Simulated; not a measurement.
Crystal: CoH.

```xyz
2
Lattice="0.0000 1.8430 1.8430 1.8430 0.0000 1.8430 1.8430 1.8430 0.0000" Properties=species:S:1:pos:R:3 pbc="T T T"
Co    0.0000    0.0000    0.0000
H     1.8430    1.8430    1.8430
```

The cell comes from a database or a generator and needn't be the stable form of this composition.

- Program: an electronic-structure code
- Task: relaxation of cell and atoms
- Functional: r2SCAN
- Potentials or basis: built-in PAW
- Cutoff: 500 eV (not typed: the program's choice for these potentials)
- k mesh: 12 × 12 × 12
- Occupations: fermi-dirac, width 0.05 eV
- Spin: collinear spin, ferromagnetic start
- Starting moments: [2.0, 0.0] μB
- Hubbard terms: Co d U = 5 eV

At the start: volume 6.26 Å³/atom.

Problem. Where does the relaxation end?

Solution. It ends after 9 steps and the volume is 7.68 Å³/atom (+22.7 %); space group Fm-3m (No. 225, to 0.05 Å); moment 1.99 μB per cell.

Step by step:
```csv
step,energy change (eV),largest force (eV/Å),volume (Å³)
1,0.0000,0.0000,12.52
2,-0.2358,0.0000,13.98
3,-0.2856,0.0000,14.93
4,-0.2895,0.0000,15.27
5,-0.2895,0.0000,15.33
6,-0.2954,0.0000,15.33
7,-0.2953,0.0000,15.36
8,-0.2954,0.0000,15.36
9,-0.2954,0.0000,15.36
```

Final structure:
```
Co H
1.0
     0.00000    1.97290    1.97290
     1.97290    0.00000    1.97290
     1.97290    1.97290    0.00000
Co H
1 1
Direct
  0.00000 0.00000 0.00000
  0.50000 0.50000 0.50000
```

Caveat: the magnetic or orbital state may not be the lowest; the volume moved by over 15 %; the plane-wave basis is chosen anew once the cell has moved, so the energies of steps on either side of that aren't comparable; the PAW data sets come from PBE, with cores solved anew for the run's functional, which leaves a small shift of forces and pressure; the U is typed as a test and isn't derived for this compound.

Cost: the r2SCAN+U cell relaxation behind this (2 atoms in its input) took 7.4 min of wall time on 2 threads of Arm Neoverse V1, with a peak memory of 1.7 GiB. Command: `dft run input.yaml --threads 2 --pin off --max-ram 5632MiB --backend cpu --events-out ev --progress --plain --runs-dir out`. The host was shared, and the program was a development build.
